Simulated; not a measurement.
The system is TaC.

```
Ta C
1.0
     0.00000    2.22300    2.22300
     2.22300    0.00000    2.22300
     2.22300    2.22300    0.00000
Ta C
1 1
Direct
  0.00000 0.00000 0.00000
  0.50000 0.50000 0.50000
```

Base run:

| Property | Result |
| --- | --- |
| Program | unnamed code |
| Functional | PBE |
| Potentials or basis | built-in PAW |
| Cutoff | 420 eV (not typed: the program's choice for these potentials) |
| k mesh | 7 × 7 × 7 |
| Occupations | fermi-dirac, width 0.05 eV |
| Spin | spin-orbit coupling, no magnetisation |

Its results: band gap on the k mesh none (metal or under the smearing width); pressure 6.2 GPa.

Question: The run is repeated on the same cell with these changes: functional from PBE to PBEsol. What comes out?

Answer: Band gap on the k mesh none (metal or under the smearing width); pressure -1.9 GPa.

PBEsol binds more tightly than PBE, so the same cell stands under less pressure.

Caveats: the PAW data sets come from PBE, with cores solved anew for the run's functional, which leaves a small shift of forces and pressure (some runs).

Wall-clock times with 2 atoms in the input: PBE band structure with spin-orbit coupling, 5.6 s; PBEsol band structure with spin-orbit coupling, 8.2 s. They ran on 2 threads of Arm Neoverse V1. This isn't a like-for-like benchmark. The hosts were shared, and the program was a development build.
